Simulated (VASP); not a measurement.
A run of VASP 6.6.1 is set up as follows.

INCAR

```
ALGO = Normal
EDIFF = 1E-7
ENCUT = 520
GGA = PE
ISIF = 2
ISMEAR = -1
ISPIN = 2
LASPH = T
LCHARG = F
LMAXMIX = 4
LORBIT = 11
LREAL = F
LWAVE = F
MAGMOM = 3 3 3 0
NBANDS = 26
NELM = 120
PREC = Accurate
SIGMA = 0.05
```

The input KPOINTS:

```
k-points
0
Gamma
  9 9 5
```

POSCAR

```
Fe3Si
1.0
    2.8356380000      0.0000000000      0.0000000000
    0.0000000000      2.8356380000      0.0000000000
    0.0000000000      0.0000000000      5.5070410000
Fe Si
3 1
Direct
    0.4189118100      0.4999514100      0.7080325900
    0.0629982800      0.1211820900      0.5100415700
    0.4758167900      0.4479146300      0.2102571200
    0.0422731100      0.9309518700      0.0716687200
```

Potentials or basis: VASP PAW PBE potentials, release 64 (Fe, Si).

Command:

```console
$ cat potpaw_PBE.64/Fe/POTCAR potpaw_PBE.64/Si/POTCAR > POTCAR
$ mpirun -np 1 vasp_std > vasp.out
```

Problem. Estimate the band gap on the k mesh.

Solution. None (metal or under the smearing width).

Problem. Predict the largest force.

Solution. 6.482 eV/Å.

Forces on the atoms (eV/Å):
```
Fe   3.386  3.228  4.487
Fe  -4.041 -4.401 -1.920
Fe   3.786 -0.065  2.035
Si  -3.131  1.239 -4.603
```

Caveat: forces of over 1 eV/Å show positions far from the minimum, so gaps and moduli don't describe the material at rest.

Run time: the PBE single point behind this (4 atoms in its input) took 7.6 min of wall time on one MPI rank of AMD EPYC 9R14 (Zen 4). The host was shared, so the time is rough.
